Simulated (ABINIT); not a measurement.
A calculation with ABINIT 10.8.3 (patched build) of MgRh (ASE script, Cartesian positions):

run.py

```python
import json, os
import numpy as np
from ase.units import GPa
from ase.calculators.abinit import Abinit, AbinitProfile
from ase.io import read

atoms = read('MgRh.xyz')

profile = AbinitProfile(command='abinit', pp_paths=[os.path.abspath('pseudos')])
params = dict(
    pps='pawxml', xc='PBE',
    ecut=517.0163,
    pawecutdg=1034.0327,
    kptopt=1,
    ngkpt=[9, 9, 9],
    nshiftk=1,
    shiftk=[0.0, 0.0, 0.0],
    ixc=11,
    nband=18,
    occopt=3,
    tsmear=0.05,
    nstep=100,
    tolvrs=1e-09,
    prtwf=0,
    prtden=0,
)

atoms.calc = Abinit(profile=profile, directory='run', **params)
energy = atoms.get_potential_energy()
forces = atoms.get_forces()
stress = atoms.get_stress()
print(f'energy {energy:.6f} eV')
print('forces (eV/A)')
print(np.round(forces, 5))
print('stress (GPa, Voigt, tension positive)', np.round(stress / GPa, 4))
json.dump(dict(energy=energy, forces=forces.tolist(), stress=stress.tolist(), cell=atoms.cell.tolist(), frac=atoms.get_scaled_positions(wrap=False).tolist()), open('results.json', 'w'))
```

Contents of MgRh.xyz:

```xyz
2
Lattice="3.0992000000 0.0000000000 0.0000000000 0.0000000000 3.0992000000 0.0000000000 0.0000000000 0.0000000000 3.0992000000" Properties=species:S:1:pos:R:3 pbc="T T T"
Rh     1.5496000000      1.5496000000      1.5496000000
Mg     0.0000000000      0.0000000000      0.0000000000
```

Potentials or basis: JTH PAW PBE v2.0.

Launch:

```console
$ python run.py
```

Question: Write the same calculation in another form: native input, structure from a POSCAR.

Answer: As run:

The input run.abi:

```
pp_dirpath "./"
pseudos "Rh.GGA_PBE-JTH.xml, Mg.GGA_PBE-JTH.xml"

structure "poscar:POSCAR"
natom 2

ecut 19.0
pawecutdg 38.0

kptopt 1
ngkpt 9 9 9
nshiftk 1
shiftk 0.0 0.0 0.0

ixc 11

nband 18
occopt 3
tsmear 0.05 eV

nstep 100
tolvrs 1.0e-9

iomode 3
prtwf 0
prteig 0
prtebands 0
prtden 1
prtvha 1
prtvclmb 1
prtpot 1
```

Contents of POSCAR:

```
MgRh
1.0
    3.0992000000      0.0000000000      0.0000000000
    0.0000000000      3.0992000000      0.0000000000
    0.0000000000      0.0000000000      3.0992000000
Rh Mg
1 1
Direct
    0.5000000000      0.5000000000      0.5000000000  Rh
    0.0000000000      0.0000000000      0.0000000000  Mg
```

Potentials or basis: JTH PAW PBE v2.0.

Run with:

```console
$ abinit run.abi > log 2>&1
```

Both were run:

|  | ASE script, Cartesian positions | native input, structure from a POSCAR |
| --- | --- | --- |
| Pressure | 2.3 GPa | 2.3 GPa |
| Band gap on the k mesh | none (metal or under the smearing width) | none (metal or under the smearing width) |
| Valence electrons inside the program's atomic spheres | Rh 14.92; Mg 8.30 | Rh 14.92; Mg 8.30 |

Keys that steer only the numerical path or the files written may differ.

Run times: two timed runs behind this (PBE single point; inputs of 2 atoms) took 16 s of wall time each, on one thread of Intel Xeon Platinum 8375C (Ice Lake). The hosts were shared with other jobs, which can slow a run.
